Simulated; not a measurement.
All numbers below come from DFT PBE, scalar-relativistic, plane waves, PAW. All cells share a 420 eV cutoff and Γ-centred k meshes spaced at most about 0.3 Å⁻¹ (about 0.25 or finer for metals, 2π included). No spin polarisation.

Temperature and zero-point effects are left out.

Problem. Order these relaxed structures of YbAg by energy, lowest first, with the energy over the lowest of them.
A. Space group Fm-3m (No. 225), cubic, a = 6.115 Å. Around Yb lie 6 Ag at 3.06 Å; Ag has 6 Yb at 3.06 Å.
B. Space group Pm-3m (No. 221), cubic, a = 3.665 Å. Around Yb lie 8 Ag at 3.17 Å and 6 Yb at 3.66 Å; Ag has 8 Yb at 3.17 Å and 6 Ag at 3.66 Å.

Solution. B (0 meV/atom), A (198 meV/atom). Forms: B caesium chloride type, Pm-3m; A rock salt type, Fm-3m. Counting all near atoms (those within 1.25 times the shortest distance at each site; a plus sign parts nearer from farther groups): B has Yb 8+6, Ag 8+6; A has Yb 6, Ag 6. Origin: A, invented; B, reached from a cell as deposited in COD, among other starts. The lowest form computed isn't among them: it has the FeB type, space group Pnma (No. 62), 26.1 Å³/atom, is reached from a cell as deposited in COD and lies 4 meV/atom below the best shown.

The 4f shell of Yb is treated without a Hubbard U. Cells relaxed within their symmetry can be saddle points. Some structure types and database cells were kept out of the candidates from the start, so a known form may be missing.
